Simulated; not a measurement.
An 8-atom cell of WO₃ started from a crystallographic database, relaxed with r2SCAN. The symmetry is P4/nmm (No. 129, tetragonal); conventional cell a = 5.300 Å, c = 3.969 Å, 13.94 Å³ an atom. W has 6 O at 1.74–2.23 Å; O has 2 W at 1.89 Å; O has 2 W at 1.74–2.23 Å.

```
CELL_PARAMETERS angstrom
5.30049 0.00000 0.00000
0.00000 5.30049 0.00000
0.00000 0.00000 3.96941
ATOMIC_POSITIONS crystal
W 0.50000 0.00000 0.93004
W 0.00000 0.50000 0.06996
O 0.25000 0.75000 0.00000
O 0.75000 0.75000 0.00000
O 0.75000 0.25000 0.00000
O 0.25000 0.25000 0.00000
O 0.50000 0.00000 0.49189
O 0.00000 0.50000 0.50811
```

3 runs of a plane-wave code on this cell differ in the functional (and in the settings that go with it). Levels are in eV from each run's valence top; v1 is the last filled band, c1 the first empty one.

Run A, mean stress -2.5 GPa (compression positive):
```
point     v4     v3     v2     v1    c1    c2
    Γ  -1.35  -1.20  -1.20  -0.01  1.74  2.87
    X  -2.13  -2.13  -0.86  -0.86  4.51  4.51
    M  -1.80  -1.80  -1.62  -1.62  3.03  3.03
    Z  -1.23  -0.40  -0.40   0.00  1.75  5.20
    R  -0.95  -0.95  -0.71  -0.71  4.80  4.80
    A  -2.00  -2.00  -0.44  -0.44  5.23  5.23
```

Run B, mean stress -2.5 GPa (compression positive):
```
point     v4     v3     v2     v1    c1    c2
    Γ  -1.33  -1.17  -1.17  -0.01  2.47  3.62
    X  -2.13  -2.13  -0.85  -0.85  5.29  5.29
    M  -1.79  -1.79  -1.61  -1.61  3.78  3.78
    Z  -1.20  -0.40  -0.40   0.00  2.48  5.98
    R  -0.95  -0.95  -0.70  -0.70  5.59  5.59
    A  -2.00  -2.00  -0.44  -0.44  6.01  6.01
```

Run C, mean stress +5.6 GPa (compression positive):
```
point     v4     v3     v2     v1    c1    c2
    Γ  -1.24  -1.15  -1.15  -0.01  0.64  1.70
    X  -1.97  -1.97  -0.80  -0.80  3.22  3.22
    M  -1.64  -1.64  -1.48  -1.48  1.85  1.85
    Z  -1.16  -0.36  -0.36   0.00  0.65  3.85
    R  -0.88  -0.88  -0.65  -0.65  3.45  3.45
    A  -1.82  -1.82  -0.39  -0.39  3.87  3.87
```

Q: Match the runs to PBE, HSE06, PBE0.

A: A is HSE06, B is PBE0, C is PBE. In order of the gap: PBE 0.64, HSE06 1.74, PBE0 2.47 eV.

Spin-unpolarised throughout; all numbers are computed.

No spin-orbit coupling is included; it can move band edges with weight on the heavy atoms by tenths of an eV.

The program warns that its thresholds are loose for a hybrid's stress.

The meshes of the hybrids are coarse, so their gaps aren't converged to the digits shown.

Wall time of the runs with 8 atoms in the input: PBE band structure, 6.2 s on 2 threads; PBE relaxation, 18 s on 2 threads; r2SCAN relaxation, 28 s on 2 threads; PBE0 single point, 50 s on one NVIDIA H100 GPU, with 2 threads; HSE06 single point, 2.2 min on one NVIDIA H100 GPU, with 2 threads. They ran on 2 threads of AMD EPYC 7R13 (Zen 3), plus one NVIDIA H100 GPU for 2 of the runs. The times give a sense of scale, and aren't a controlled comparison. The hosts were shared with other jobs. The program was a development build.
